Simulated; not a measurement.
## Zr$_{3}$Sn: energy from the work of forces and stress

```xyz
4
Lattice="-2.1767 2.1767 4.7696 2.1767 -2.1767 4.7696 2.1767 2.1767 -4.7696" Properties=species:S:1:pos:R:3 pbc="T T T"
Zr    0.0000    0.0000    4.7696
Zr    2.1767    0.0000    2.3848
Zr    0.0000    2.1767    2.3848
Sn    0.0000    0.0000    0.0000
```

Level of theory: DFT PBEsol, scalar-relativistic, plane waves, PAW.

Settings: cutoff 420 eV, Γ-centred mesh 14×14×14 on the computed 4-atom cell, Gaussian smearing of 0.10 eV; no spin polarisation.

At the start the stress (GPa, compression positive, xx yy zz yz xz xy) is -3.86 -3.86 -3.80 0.00 0.00 0.00 and all forces are under 0.005 eV/Å. Each variant moves atoms by u and then strains the cell by ε, so an atom ends at (r + u)(1 + ε); shears are tensor components, each standing twice in ε. The starting volume is 90.39 Å³.

Variant 1: strain (xx yy zz yz xz xy, %) -0.85 -0.85 0.65 0.00 0.00 0.00, moves (Å) Zr1 (0.000, 0.000, -0.084); Zr2 (0.000, 0.000, -0.001); Zr3 (0.000, 0.000, -0.001); Sn4 (0.000, 0.000, 0.086). There the stress is -2.18 -2.18 -3.35 0.00 0.00 0.00 GPa and the forces (eV/Å) are Zr1 (0.00, 0.00, 0.46); Zr2 (0.00, 0.00, 0.01); Zr3 (0.00, 0.00, 0.01); Sn4 (0.00, 0.00, -0.48).

Variant 2: strain (xx yy zz yz xz xy, %) 2.11 2.11 3.61 0.00 0.00 0.00. There the stress is -9.68 -9.68 -10.52 0.00 0.00 0.00 GPa.

Variant 3: strain (xx yy zz yz xz xy, %) 4.65 4.65 -1.35 0.00 0.00 0.00. There the stress is -11.65 -11.65 -7.29 0.00 0.00 0.00 GPa.

Variant 4: strain (xx yy zz yz xz xy, %) -6.77 -6.77 2.23 0.00 0.00 0.00. There the stress is 14.88 14.88 2.67 0.00 0.00 0.00 GPa.

Estimate each change of free energy from forces and stresses by the trapezoid rule along the path (r + tu)(1 + tε), t from 0 to 1, and compare with the computed change.

The derivative of the energy along the path is −F·u(1 + tε) for the atoms and −V σ(1 + tε)⁻¹ : ε for the cell, with F, σ and V taken at t (σ positive in compression; 1 eV/Å³ = 160.2 GPa). Averaging t = 0 and t = 1 gives, in meV per atom:
```
variant work on atoms work on cell sum computed
      1           10.1          -4.0    6.0       6.1
      2            0.0          79.6   79.6      81.0
      3            0.0          93.0   93.0      96.4
      4            0.0         100.8  100.8      89.5
```

The rule is exact for a quadratic energy surface and overshoots a term ct³ by c/2, so the difference between the last two columns measures the net anharmonic part along the path (terms of opposite sign can cancel, and the finite basis adds a little): 0 to 13 % here.

Timing: 5 timed runs behind this (PBEsol single point; inputs of 4 atoms) needed 35 to 91 s of wall time each (median 51 s), on one thread (processor not recorded). Launch command: `dft run input.yaml --threads 1 --pin off --max-ram 1331MiB --backend cpu --events-out ev --progress --plain --runs-dir out`. The program was a development build.
